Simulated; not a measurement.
A plane-wave DFT run (scalar-relativistic PAW potentials unless the input names others): input and command.

```yaml
crystal:
  lattice:
    - [-1.2502160087, 1.2502160087, -1.2502160087]
    - [-1.2502160087, -1.2502160087, 1.2502160087]
    - [0.0, 7.8548494428, 7.8548494428]
  atoms:
    - { symbol: Be, position: [0.0, 0.0, 0.8753908113] }
    - { symbol: Be, position: [0.5, 0.5, 0.0795665133] }
    - { symbol: Be, position: [0.0, 0.0, 0.2387313729] }
    - { symbol: Be, position: [0.5, 0.5, 0.3978962325] }
    - { symbol: Be, position: [0.0, 0.0, 0.5570610921] }
    - { symbol: Be, position: [0.5, 0.5, 0.7162259517] }
basis:
  ecutwfc: 420
kpoints:
  mp_grid: { grid: [0, 28, 6] }
hamiltonian:
  xc: pbe
scf:
  occupations: { method: gaussian, width: 0.15 }
  max_iter: 50
output:
  forces: true
  eigenvalues: true
  stress: true
```

```bash
dft run input.yaml --threads 2 --pin off --max-ram 5120MiB --backend cpu --events-out ev --progress --plain --runs-dir out
```

Problem. Will this input run?

Solution. The program refuses it, because of a mesh with a zero (kpoints.mp_grid.grid: [28, 28, 6] → [0, 28, 6]). With the sound run's settings it is accepted.

Abridged log:
```
Error: invalid value for `kpoints.mp_grid.grid`: each dimension must be in 1..=255
```